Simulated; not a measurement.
AlP under changes of volume

One of the cells (20.246 Å³/atom); the others are scaled copies at fixed shape and fractional positions:

```xyz
2
Lattice="0.0000 2.7255 2.7255 2.7255 0.0000 2.7255 2.7255 2.7255 0.0000" Properties=species:S:1:pos:R:3 pbc="T T T"
P     4.0882    4.0882    4.0882
Al    0.0000    0.0000    0.0000
```

```yaml
Program: an electronic-structure code
Functional: PBE
Potentials_or_basis: all-electron LAPW, scalar-relativistic
Cutoff: 240 eV (chosen from the basis error)
Basis_error_allowed: 0.0005 eV/atom
k_mesh: 8 × 8 × 8
Occupations: fermi-dirac, width 0.05 eV
Spin: no spin polarisation
```

```csv
volume (Å³/atom),energy over the lowest point (meV/atom),pressure (GPa),gap on the mesh (eV)
19.031,48.62,9.2,1.44
19.436,28.40,6.8,1.49
19.841,?,?,?
20.246,4.73,2.7,1.57
20.651,0.23,0.9,1.61
21.056,0.00,-0.7,1.65
21.461,3.64,-2.2,1.68
```

Task: What does the run at 19.841 Å³/atom give?

Result: Energy over the lowest point 13.95 meV/atom; pressure 4.7 GPa; gap on the mesh 1.53 eV.

Worked out: A Birch-Murnaghan fit of order 3 (a polynomial in V^(-2/3)) to the other rows has its minimum at 20.87 Å³/atom with B0 = V·E''(V) = 82 GPa and B' = 4.1. It gives 13.95 meV/atom at 19.841 Å³/atom, against the run's 13.95, and -dE/dV = 4.6 GPa, against 4.7. A straight line through the other rows of the gap, of slope 2 eV per unit of ln V, gives 1.53 eV, against the run's 1.53.

Energies are extrapolated to zero smearing.

A mesh can miss the band edges.

Run times: 7 timed runs behind this (PBE single point; inputs of 2 atoms) took 5.4 to 6.6 s of wall time each (median 5.7 s), on one thread of Arm Neoverse V2. Launch command: `dft run input.yaml --threads 1 --pin off --max-ram 3072MiB --backend cpu --events-out ev --progress --plain --runs-dir out`. The hosts were shared with other jobs. The program was a development build.
